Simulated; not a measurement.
Cu2O with Na replacing Cu, one structure, two calculations

Cell: a supercell of Cu2O (cuprite type, Pn-3m) built from an entry of the Crystallography Open Database (COD), with the ions relaxed around the defect (PBE).

Space group R-3m:H (No. 166); a = 12.0491, c = 14.7571 Å, γ = 120.00°.

```
site  Wyckoff  site symmetry       x       y       z
  Na       3a            -3m  0.0000  0.0000  0.0000
 Cu2       9d           .2/m  0.8333  0.6667  0.1667
 Cu4       9e           .2/m  0.6667  0.8333  0.3333
 Cu8       3b            -3m  0.0000  0.0000  0.5000
 Cu9      18h             .m  0.8344  0.9172  0.1782
Cu10      18f             .2  0.6667  0.5911  0.3333
Cu13      18h             .m  0.1679  0.0839  0.3353
Cu14      18g             .2  0.0000  0.7505  0.5000
 O33       6c             3m  0.0000  0.0000  0.8585
 O34      18h             .m  0.8340  0.6680  0.0412
 O36      18h             .m  0.6641  0.8320  0.2088
 O40       6c             3m  0.0000  0.0000  0.3758
```

One atom of each set is listed; the run and its k-mesh use a cell of 48 atoms with edges of 8.52, 8.52, 8.52 Å.

First run. Method: Kohn–Sham DFT, PBE, plane waves and PAW, scalar-relativistic, 420 eV cutoff, Γ-centred 2×2×2 k-points, Fermi–Dirac smearing 0.01 eV.

```json
{"site": "Na", "V_zz (10²¹ V/m²)": "-4.56", "η": "0.00"}
{"site": "Cu2", "V_zz (10²¹ V/m²)": "-5.50", "η": "0.19"}
{"site": "Cu4", "V_zz (10²¹ V/m²)": "-5.58", "η": "0.11"}
{"site": "Cu8", "V_zz (10²¹ V/m²)": "-5.72", "η": "0.00"}
{"site": "Cu9", "V_zz (10²¹ V/m²)": "-6.09", "η": "0.08"}
{"site": "Cu10", "V_zz (10²¹ V/m²)": "-5.32", "η": "0.23"}
{"site": "Cu13", "V_zz (10²¹ V/m²)": "-5.48", "η": "0.18"}
{"site": "Cu14", "V_zz (10²¹ V/m²)": "-5.71", "η": "0.02"}
{"site": "O33", "V_zz (10²¹ V/m²)": "-6.02", "η": "0.00"}
{"site": "O34", "V_zz (10²¹ V/m²)": "-0.70", "η": "0.92"}
{"site": "O36", "V_zz (10²¹ V/m²)": "-0.70", "η": "0.53"}
{"site": "O40", "V_zz (10²¹ V/m²)": "-0.55", "η": "0.00"}
```

Second run. The same atoms and settings, except that the functional is r2SCAN and the cutoff is 500 eV.

Problem. What does the second run give?

Solution. 

| site | V_zz | η | change of V_zz |
| --- | --- | --- | --- |
| Na | -4.81 | 0.00 | -0.25 |
| Cu2 | -8.02 | 0.14 | -2.52 |
| Cu4 | -8.09 | 0.08 | -2.51 |
| Cu8 | -8.30 | 0.00 | -2.58 |
| Cu9 | -8.65 | 0.06 | -2.56 |
| Cu10 | -7.88 | 0.17 | -2.56 |
| Cu13 | -7.95 | 0.13 | -2.47 |
| Cu14 | -8.24 | 0.01 | -2.53 |
| O33 | -6.03 | 0.00 | -0.01 |
| O34 | -0.69 | 0.94 | +0.01 |
| O36 | -0.70 | 0.54 | 0.00 |
| O40 | -0.57 | 0.00 | -0.02 |

The largest change of V_zz is on Cu8, from -5.72 to -8.30. In per cent, |V_zz| changes by +5 on Na, +42 to +48 on Cu, -1 to +3 on O (all sites that start above 0.5).

The defect repeats with the cell of 48 atoms, so it feels its images: sites between two images don't show the values beside a lone defect, and zeros or small values of η there can come from the images' arrangement. Cu carries a gradient in the pure host already, so the values there aren't the defect's effect alone. The relaxation keeps the site symmetry -3m of the start, so the impurity can't leave its site, and an angle of 180° at it is imposed, not found; a start off the site could end lower. Semilocal functionals underestimate gradients at Cu(I) with two or three neighbours, in Cu₂O by a fifth to nearly a half.
For the first run: With a gap of 0.6 eV on this mesh, small gradients can still move by 0.1 × 10²¹ V/m² or more as the k-mesh gets denser.
For the second run: With a gap of 0.8 eV on this mesh, small gradients can still move by 0.1 × 10²¹ V/m² or more as the k-mesh gets denser.

Time and hardware: of two timed runs behind this (inputs of 48 atoms), the shorter needed 77 s of wall time and the longer 3.2 min, on 4 threads of Arm Neoverse V2. Launch command: `dft run input.yaml --threads 4 --pin off --max-ram 8192MiB --backend cpu --events-out ev --progress --plain --runs-dir out`. The machines were shared, so the times are rough. The program was a development build.
